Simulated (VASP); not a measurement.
Runs of VASP 6.6.1 on YSe. It takes space group Fm-3m (No. 225, cubic). The conventional cell has a = 5.750 Å, b = 5.750 Å, c = 5.750 Å, α = 90.00°, β = 90.00°, γ = 90.00°. Y (site symmetry m-3m) is surrounded by 6 Se at 2.88 Å. Around Se (site symmetry m-3m) lie 6 Y at 2.88 Å. 

```tsv
level	cell	k mesh	smearing	gap on the mesh (eV)	pressure (GPa)
PBE	Fm-3m, 23.76 Å³/atom	4 × 4 × 4	fermi-dirac 0.039 eV	none	0.9
PBE	P-1, 25.23 Å³/atom	1 × 2 × 1	gaussian 0.1 eV	none	(a)
PBE	Fm-3m, 23.76 Å³/atom	4 × 4 × 4	gaussian 0.1 eV	none	0.9
PBEsol	Fm-3m, 23.76 Å³/atom	4 × 4 × 4	tetrahedron	none	-2.7
```

Alike in all rows: task single point; potentials or basis VASP PAW PBE potentials, release 64 (Y_sv, Se); no spin polarisation; cutoff (eV) 520; the mesh is coarse, so values aren't converged.

Problem. Estimate the missing entries.

Solution. (a) 10.1.

Caveats: all runs use coarse meshes; the PAW data sets were made with another functional, which shifts forces and pressure a little (some runs); tetrahedron occupations give inexact forces and stress in metals (some runs).

A k mesh can miss the band edges, and the runs leave out spin-orbit coupling on Se, Y.

A gap of «none» marks a metal or a gap under the smearing width.

Wall-clock times with 2 atoms in the input: PBE single point (3 runs), 18 to 23 s each; PBEsol single point, 31 s. They ran on one MPI rank of Intel Xeon Platinum 8175M (Skylake/Cascade Lake). Launch command: `mpirun -np 1 vasp_std > vasp.out`. The times give a sense of scale, and aren't a controlled comparison. The hosts were shared, so the times are rough.
